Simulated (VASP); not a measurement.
YC2:

```
Y C
1.0
    -1.83855    1.83855    3.09410
     1.83855   -1.83855    3.09410
     1.83855    1.83855   -3.09410
Y C
1 2
Direct
  0.00000 0.00000 0.00000
  0.60490 0.60490 0.00000
  0.39510 0.39510 0.00000
```

Base run:

| Item | Value |
| --- | --- |
| Program | VASP 6.6.1 |
| Functional | r2SCAN |
| Potentials or basis | VASP PAW PBE potentials, release 64 (Y_sv, C) |
| Cutoff | 520 eV |
| k mesh | 10 × 10 × 10 |
| Occupations | fermi-dirac, width 0.05 eV |
| Spin | no spin polarisation |
| Hubbard terms | Y d U = 3 eV |

Its results: band gap on the k mesh none (metal or under the smearing width); pressure 5.2 GPa; largest force 0.177 eV/Å.

The run is repeated on the same cell with these changes: hubbard terms from Y d U = 3 eV to none. What comes out?

Band gap on the k mesh none (metal or under the smearing width); pressure -0.4 GPa; largest force 0.176 eV/Å.

Caveats: the PAW data sets were made with another functional, which shifts forces and pressure a little; U without spin polarisation on a metal has little footing (some runs); the U is typed as a test and isn't derived for this compound (some runs).

Wall time of the runs with 3 atoms in the input: r2SCAN+U single point, 4.6 min; r2SCAN single point, 4.7 min. They ran on one MPI rank of AMD EPYC 9R45 (Zen 5). Launch command: `mpirun -np 1 vasp_std > vasp.out`. Each time covers all that its run computed. The hosts were shared, so the times are rough.
